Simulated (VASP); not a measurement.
# KMgH3 in VASP: one cell, several levels of theory, part 2 of 2

VASP 6.6.1, plane waves, PAW. The steps go on from the part before.

### Step 3. r2SCAN

Contents of INCAR:

```
ENCUT = 520.000000
SIGMA = 0.010000
EDIFF = 1.00e-07
ALGO = Normal
METAGGA = R2SCAN
PREC = Accurate
IBRION = -1
ISIF = 2
ISMEAR = 0
NBANDS = 15
NELM = 120
NSW = 0
LASPH = .TRUE.
LCHARG = .FALSE.
LWAVE = .FALSE.
LREAL = .FALSE.
```

Contents of KPOINTS:

```
KPOINTS created by Atomic Simulation Environment
0
Gamma
6 6 6
0 0 0
```

Contents of KPOINTS_OPT:

```
special points
5
Reciprocal
0.0000000000 0.0000000000 0.0000000000 1
0.0000000000 0.5000000000 0.0000000000 1
0.5000000000 0.5000000000 0.0000000000 1
0.5000000000 0.5000000000 0.5000000000 1
0.0000000000 0.0000000000 0.5000000000 1
```

Contents of POSCAR:

```
K  Mg H
 1.0000000000000000
     3.9919940818000001   -0.1147698299000000    0.0000000000000000
    -0.1147698299000000    3.9919940818000001    0.0000000000000000
     0.0000000000000000    0.0000000000000000    3.9919940818000001
 K   Mg  H
   1   1   3
Cartesian
  0.0000000000000000  0.0000000000000000  0.0000000000000000
  1.9386121259500000  1.9386121259500000  1.9959970409000001
 -0.0573849149500000  1.9959970409000001  1.9959970409000001
  1.9959970409000001 -0.0573849149500000  1.9959970409000001
  1.9386121259500000  1.9386121259500000  0.0000000000000000
```

Run with:

```bash
$ mpirun -np 1 vasp_std
```

Standard output, without the iteration lines:

```text
POSCAR found type information on POSCAR K MgH
 POSCAR found :  3 types and       5 ions
 -----------------------------------------------------------------------------
|                                                                             |
|                                                                             |
|     You enforced a specific xc type in the INCAR file but a different       |
|     I HOPE YOU KNOW WHAT YOU ARE DOING!                                     |
|                                                                             |
 -----------------------------------------------------------------------------

 LDA part: xc-table for (None), standard interpolation
 POSCAR, INCAR and KPOINTS ok, starting setup
 FFT: planning ... GRIDC
 FFT: planning ... GRID_SOFT
 FFT: planning ... GRID
 WAVECAR not read
 entering main loop
 Start KPOINTS_OPT (optional k-point list driver)
k-point batch [1-5\5]
```

OSZICAR:

```text
N       E                     dE             d eps       ncg     rms          rms(c)
DAV:   1     0.443315864424E+02    0.44332E+02   -0.60917E+03  1568   0.845E+02
DAV:   2    -0.227454761561E+02   -0.67077E+02   -0.62848E+02  2050   0.211E+02
DAV:   3    -0.257519298565E+02   -0.30065E+01   -0.29953E+01  2322   0.338E+01
DAV:   4    -0.258520630225E+02   -0.10013E+00   -0.10011E+00  2100   0.544E+00
DAV:   5    -0.258541539108E+02   -0.20909E-02   -0.20909E-02  2304   0.659E-01    0.623E+00
DAV:   6    -0.226375847517E+02    0.32166E+01   -0.12838E+00  2470   0.901E+00    0.332E+00
DAV:   7    -0.222859670123E+02    0.35162E+00   -0.60012E-01  2100   0.434E+00    0.955E-01
DAV:   8    -0.222953016600E+02   -0.93346E-02   -0.40150E-02  1792   0.139E+00    0.514E-01
DAV:   9    -0.222984805665E+02   -0.31789E-02   -0.29309E-03  2164   0.567E-01    0.110E-01
DAV:  10    -0.222985851885E+02   -0.10462E-03   -0.65663E-04  2100   0.184E-01    0.568E-02
DAV:  11    -0.222985819563E+02    0.32322E-05   -0.69317E-05  1883   0.622E-02    0.858E-03
DAV:  12    -0.222985831215E+02   -0.11652E-05   -0.43470E-06  2238   0.180E-02    0.388E-03
DAV:  13    -0.222985825057E+02    0.61579E-06   -0.34121E-07  1849   0.386E-03    0.597E-04
DAV:  14    -0.222985824907E+02    0.15007E-07   -0.13947E-08  1410   0.845E-04
   1 F= -.22298582E+02 E0= -.22298582E+02  d E =-.357489E-79
       N       E                     dE             ncg
DAV:   1     0.992489620861E+03   -0.20638E+04      150
DAV:   2     0.654795952730E+03   -0.33769E+03      199
DAV:   3     0.640399304178E+03   -0.14397E+02      231
DAV:   4     0.639910703045E+03   -0.48860E+00      210
DAV:   5     0.639906644279E+03   -0.40588E-02      216
DAV:   6     0.639906622110E+03   -0.22170E-04      200
DAV:   7     0.639906621393E+03   -0.71672E-06      239
DAV:   8     0.639906621391E+03   -0.18800E-08      138
```

From OUTCAR:

```text
k-points           NKPTS =     52   k-points in BZ     NKDIM =     52   number of bands    NBANDS=     15

   NELECT =      14.0000    total number of electrons

   dimension x,y,z NGX =    30 NGY =   30 NGZ =   30
   dimension x,y,z NGXF=    60 NGYF=   60 NGZF=   60

  energy-cutoff  :      520.00
  volume of cell :       63.56
      direct lattice vectors                 reciprocal lattice vectors
     3.991994082 -0.114769830  0.000000000     0.250708600  0.007207872  0.000000000
    -0.114769830  3.991994082  0.000000000     0.007207872  0.250708600  0.000000000
     0.000000000  0.000000000  3.991994082     0.000000000  0.000000000  0.250501373

 k-points in reciprocal lattice and weights: KPOINTS created by Atomic Simulation Env
   0.00000000  0.00000000  0.00000000       0.005
   0.16666667  0.00000000  0.00000000       0.019
   0.33333333 -0.00000000  0.00000000       0.019
   0.50000000  0.00000000  0.00000000       0.009
   0.16666667  0.16666667  0.00000000       0.009
   0.33333333  0.16666667  0.00000000       0.019
   0.50000000  0.16666667  0.00000000       0.019
  -0.33333333  0.16666667  0.00000000       0.019
[... 44 more k-points ...]

 E-fermi :  -0.3052

 k-point     1 :       0.0000    0.0000    0.0000
  band No.  band energies     occupation
      1     -30.5498      2.00000
      2     -13.2502      2.00000
      3     -13.2401      2.00000
      4     -13.2254      2.00000
      5      -6.0024      2.00000
      6      -0.9179      2.00000
      7      -0.8825      2.00000
      8       6.1105      0.00000
      9       6.1173      0.00000
     10       6.1536      0.00000
     11       8.3045      0.00000
     12       8.4641      0.00000
     13       9.3549      0.00000
     14       9.6080      0.00000
     15       9.6480      0.00000

 k-point     2 :       0.1667    0.0000    0.0000
  band No.  band energies     occupation
      1     -30.5466      2.00000
      2     -13.3069      2.00000
      3     -13.2348      2.00000
      4     -13.2306      2.00000
      5      -5.7293      2.00000
      6      -1.3155      2.00000
      7      -0.8078      2.00000
      8       5.9972      0.00000
      9       5.9990      0.00000
     10       6.3257      0.00000
     11       7.6848      0.00000
     12       8.7186      0.00000
     13       9.4500      0.00000
     14       9.5454      0.00000
     15       9.6553      0.00000

 k-point     3 :       0.3333   -0.0000    0.0000
  band No.  band energies     occupation
      1     -30.5401      2.00000
      2     -13.4343      2.00000
      3     -13.2241      2.00000
      4     -13.2221      2.00000
      5      -4.9941      2.00000
      6      -2.3473      2.00000
      7      -0.5851      2.00000
      8       5.6957      0.00000
      9       5.7542      0.00000
     10       6.6286      0.00000
     11       7.1409      0.00000
     12       9.2963      0.00000
     13       9.7124      0.00000
     14       9.7453      0.00000
     15       9.8406      0.00000

 k-point     4 :       0.5000    0.0000    0.0000
  band No.  band energies     occupation
      1     -30.5369      2.00000
      2     -13.4962      2.00000
      3     -13.2187      2.00000
      4     -13.2173      2.00000
      5      -4.2824      2.00000
      6      -3.2021      2.00000
      7      -0.4607      2.00000
      8       5.5225      0.00000
      9       5.6310      0.00000
     10       6.1965      0.00000
     11       8.0300      0.00000
     12       9.2116      0.00000
     13       9.9651      0.00000
     14       9.9724      0.00000
     15      10.1763      0.00000

 k-point     5 :       0.1667    0.1667    0.0000
  band No.  band energies     occupation
      1     -30.5433      2.00000
      2     -13.3220      2.00000
      3     -13.2768      2.00000
      4     -13.2294      2.00000
      5      -5.4378      2.00000
      6      -1.4553      2.00000
      7      -1.0118      2.00000
      8       5.3297      0.00000
      9       5.9576      0.00000
     10       7.3832      0.00000
     11       7.5921      0.00000
     12       8.4643      0.00000
     13       8.7555      0.00000
     14       9.2983      0.00000
     15      10.5329      0.00000

 k-point     6 :       0.3333    0.1667    0.0000
  band No.  band energies     occupation
      1     -30.5370      2.00000
      2     -13.4253      2.00000
      3     -13.2800      2.00000
      4     -13.2189      2.00000
      5      -4.7293      2.00000
      6      -2.3089      2.00000
      7      -0.9679      2.00000
      8       5.3555      0.00000
      9       5.8952      0.00000
     10       6.3724      0.00000
     11       7.8119      0.00000
     12       8.3976      0.00000
     13       9.3095      0.00000
     14      10.2938      0.00000
     15      10.6989      0.00000

 k-point     7 :       0.5000    0.1667    0.0000
  band No.  band energies     occupation
      1     -30.5339      2.00000
      2     -13.4795      2.00000
      3     -13.2715      2.00000
      4     -13.2138      2.00000
      5      -4.1414      2.00000
      6      -3.0164      2.00000
      7      -0.8879      2.00000
      8       5.4981      0.00000
      9       5.8577      0.00000
     10       6.0981      0.00000
     11       7.4898      0.00000
     12       8.4646      0.00000
     13       9.5065      0.00000
     14      10.6075      0.00000
     15      11.2022      0.00000

 k-point     8 :      -0.3333    0.1667    0.0000
  band No.  band energies     occupation
      1     -30.5372      2.00000
      2     -13.4168      2.00000
      3     -13.2773      2.00000
      4     -13.2191      2.00000
      5      -4.8447      2.00000
      6      -2.1687      2.00000
      7      -0.9828      2.00000
      8       5.5802      0.00000
      9       5.9614      0.00000
     10       6.0149      0.00000
     11       8.0138      0.00000
     12       8.4100      0.00000
     13       8.8324      0.00000
     14      10.4275      0.00000
     15      10.7547      0.00000

[... the tables of k-points 9 to 52 left out ...]

  Total       -0.0330452     -0.0330452     -0.0651890      0.9748855      0.0000000      0.0000000
  in kB       -0.8329300     -0.8329300     -1.6431380     24.5727430      0.0000000      0.0000000
  external PRESSURE =      -1.1029993 kB  Pullay stress =       0.0000000 kB

 POSITION                                       TOTAL-FORCE (eV/Angst)
 -----------------------------------------------------------------------------------
      0.00000      0.00000      0.00000        -0.000000      0.000000      0.000000
      1.93861      1.93861      1.99600         0.000000      0.000000      0.000000
     -0.05738      1.99600      1.99600         0.000000      0.000000      0.000000
      1.99600     -0.05738      1.99600         0.000000      0.000000      0.000000
      1.93861      1.93861      0.00000        -0.000000      0.000000      0.000000
 -----------------------------------------------------------------------------------
    total drift:                               -0.000000      0.000000     -0.000000

  FREE ENERGIE OF THE ION-ELECTRON SYSTEM (eV)
  ---------------------------------------------------
  free  energy   TOTEN  =       -22.2985824907 eV

  energy  without entropy=      -22.2985824907  energy(sigma->0) =      -22.29858249
```

Hardware: 1 MPI rank of Intel Xeon Platinum 8488C, shared host.

The levels at the points of KPOINTS_OPT are read from vasprun.xml.

Levels at the named points, in eV from the top of band v (v: the last filled band by count, c: the next):

```
point    v−1      v     c   c+1
    Γ  -0.48  -0.45  6.55  6.55
    X  -2.77  -0.02  5.96  6.07
    M  -2.16  -1.74  4.25  7.06
    R  -2.14  -1.92  3.13  6.13
```

Gap with r2SCAN: 3.13 eV, valence top at (0.00, 0.00, 0.50), conduction bottom at R. Least direct gap: 5.05 eV. The pressure is -0.11 GPa; the forces vanish within 0.01 eV/Å.

### Step 4. Summary

The summary covers parts 1 to 2.

| level | gap (eV) | pressure (GPa) | unnamed code: gap (eV) | unnamed code: pressure (GPa) |
| --- | --- | --- | --- | --- |
| PBE | 2.49 | 0.84 | 2.50 | 0.94 |
| r2SCAN | 3.13 | -0.11 | 3.16 | 0.07 |

**Reading.** The gap runs from 2.49 eV (PBE) to 3.13 eV (r2SCAN). At this one volume the pressure spans -0.1 GPa (r2SCAN) to 0.8 GPa (PBE): PBE wants the largest cell and r2SCAN the smallest. The two programs agree on the gap within 0.04 eV, far less than the spread between functionals. Datasets and cutoffs are each program's own. VASP's cell holds 14 valence electrons and the unnamed code's 22.

Wall times with 5 atoms in the input: PBE single point, 42 s; r2SCAN single point, 2.6 min. They ran on one MPI rank of Intel Xeon Platinum 8488C. The times give a sense of scale, and aren't a controlled comparison. The machines were shared with other jobs.
